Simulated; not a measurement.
Starting structure of a cell relaxation (symmetry kept):

```
Ti Ga
1.0
     4.52991    0.00000    0.00000
    -2.26495    3.92301    0.00000
     0.00000    0.00000    5.47016
Ti Ga
4 2
Direct
  0.33333 0.66667 0.75000
  0.66667 0.33333 0.25000
  0.00000 0.00000 0.00000
  0.00000 0.00000 0.50000
  0.33333 0.66667 0.25000
  0.66667 0.33333 0.75000
```

Computed with DFT PBE+D3(BJ), scalar-relativistic, plane waves, PAW.

Plane waves to 420 eV, a k mesh through Γ of 9×9×8 on the computed 6-atom cell and Gaussian smearing (0.10 eV); no spin polarisation.

What does it relax to?

The volume goes down by 0.74 Å³/atom to 15.46 Å³/atom, and the energy falls by 13.4 meV/atom. Final structure:
```cif
data_structure
_symmetry_space_group_name_H-M 'P6_3/mmc'
_symmetry_Int_Tables_number 194
_cell_length_a 4.4652
_cell_length_b 4.4652
_cell_length_c 5.3724
_cell_angle_alpha 90.000
_cell_angle_beta 90.000
_cell_angle_gamma 120.000
_cell_volume 92.76
loop_
_atom_site_label
_atom_site_type_symbol
_atom_site_symmetry_multiplicity
_atom_site_Wyckoff_symbol
_atom_site_fract_x
_atom_site_fract_y
_atom_site_fract_z
_atom_site_occupancy
Ti1 Ti 2 d 0.33333 0.66667 0.75000 1
Ti2 Ti 2 a 0.00000 0.00000 0.00000 1
Ga1 Ga 2 c 0.33333 0.66667 0.25000 1
```

Course of the relaxation (steps run on the plane waves of an earlier cell, and the basis is chosen afresh near the end, so energy and pressure can step there; trial steps that raised the energy were taken back; energies are free energies):

```json
{"step": "1", "E − E_final (meV/atom)": "13.4", "P (GPa)": "-5.57", "V (Å³/atom)": "16.20"}
{"step": "2", "E − E_final (meV/atom)": "6.4", "P (GPa)": "4.48", "V (Å³/atom)": "14.98"}
{"step": "3", "E − E_final (meV/atom)": "-0.1", "P (GPa)": "-0.30", "V (Å³/atom)": "15.50"}
{"step": "4", "E − E_final (meV/atom)": "-0.2", "P (GPa)": "0.00", "V (Å³/atom)": "15.46"}
{"step": "5", "E − E_final (meV/atom)": "0.0", "P (GPa)": "0.01", "V (Å³/atom)": "15.46"}
```

The PBE+D3(BJ) cell relaxation behind this (6 atoms in its input) took 84 s on one thread (processor not recorded). The program was a development build.
